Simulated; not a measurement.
## WO3 at a changed volume: Field gradients at the nuclei

The cell is a COD entry, relaxed with PBE at fixed cell and then changed (volume scaled by 1.04).

Space group P2_1/c (No. 14); a = 5.3302, b = 5.1955, c = 7.7507 Å, β = 92.05°.

```
site  Wyckoff  site symmetry       x       y       z
   W       4e              1  0.2550  0.2630  0.2863
  O5       4e              1  0.9584  0.0443  0.2083
  O9       4e              1  0.4494  0.9542  0.2084
 O13       4e              1  0.2519  0.3343  0.0077
```

One atom of each set is listed.

Method: Kohn–Sham DFT, PBE, plane waves and PAW (field gradients read without the response of the frozen cores, which leaves them typically 4 to 6 % off), scalar-relativistic, 420 eV cutoff, Γ-centred 4×4×3 k-points, Fermi–Dirac smearing 0.02 eV.

V_zz is the principal component of the electric field gradient with the largest magnitude, η = (V_xx − V_yy)/V_zz and C_Q = eQV_zz/h. ν_Q = 3|C_Q|/[2I(2I − 1)].

¹⁷O: I = 5/2, Q = -25.58 mb. Q values from Pyykkö, Mol. Phys. 116, 1328 (2018).

| site | atoms | first shell | C_Q (MHz) | η | ν_Q (MHz) |
| --- | --- | --- | --- | --- | --- |
| O5 | 4 | 2 W at 1.85–2.02 Å, angle 156° | -2.74 | 0.38 | 0.411 |
| O9 | 4 | 2 W at 1.86–2.01 Å, angle 150° | -3.02 | 0.12 | 0.453 |
| O13 | 4 | 2 W at 1.79–2.19 Å, angle 154° | -1.82 | 0.17 | 0.273 |

At O5 V_zz points along the shorter of its two bonds, to W (within 9°). At O9 V_zz runs parallel to the line that joins its two neighbours (within 12°). At O13 V_zz points along the longer of its two bonds, to W (within 5°).

W has no stable isotope with a ground-state quadrupole moment in the table, so these sites are left out.

Without spin–orbit coupling the gradients at and beside W can be off by some per cent, at some sites by more. The atoms aren't relaxed in the changed cell (largest force 0.8 eV/Å).

The run took 14 s of wall time (14 s of CPU time) and 0.63 GiB at its peak, on 1 thread of AMD EPYC 9R14 (Zen 4) (x86_64; 16 cores open to the job, memory cap 3.0 GiB, no GPU), a shared host with a load of 0.1 a core.
